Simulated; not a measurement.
## YSi2: how the axes shrink under pressure

YSi2, P6/mmm, a = 4.062 Å, c = 3.902 Å. The structure is a COD entry; whether it is the stable form wasn't checked. The program: PBEsol, PAW, 420 eV, Γ-centred 12×12×12 mesh on 3 atoms, Gaussian smearing 0.10 eV; no spin polarisation. Cell and atoms are relaxed at each pressure, and no other structure is tried, so the rows at high pressure may lie past a change of phase. y = 100 ln(c/c0) with c0 = 3.9024 Å, so nearly a change in per cent. The pressures are the targets, met within 0.03 GPa.

```tsv
P (GPa)	y	100 ln(a/a0)
-3.0	?	?
0.0	0.00	0.00
3.0	-1.32	-0.92
8.0	-3.45	-2.05
15.0	-6.00	-3.32
30.0	-10.91	-5.20
60.0	-19.33	-7.39
```

Problem. Fit y = c1 P + c2 P² to the other rows, give the linear compressibility along c, and predict the missing y.

Solution. Least squares on the rows shown. y = −0.41789 P + 0.0016053 P². The linear compressibility along c is −c1/100 = 4.18 per TPa, against 2.42 along a from the same fit to the last column (its missing entry is 1.01): the crystal is softer along c at low pressure. The runs next to zero pressure give 4.74 and 3.21, so a parabola over the whole range misstates the start. With a term in P³ added, the coefficient of P becomes -0.4543, 9 % more, which shows how far this figure hangs on the form. At P = -3.0 the fit asked for gives 1.27. The run gave 1.53, so the fit is 0.26 too low, within twice the rms miss on the fitted rows (0.14).

Run times: 7 of the runs behind this (inputs of 3 atoms) needed 20 to 43 s of wall time each (median 27 s), on one thread of Arm Neoverse N1 or Intel Xeon Platinum 8375C (Ice Lake). Of these: PBEsol cell relaxation, 43 s. Launch command: `dft run input.yaml --threads 1 --pin off --max-ram 2560MiB --backend cpu --events-out ev --progress --plain --runs-dir out`. The hosts were shared, and the program was a development build.
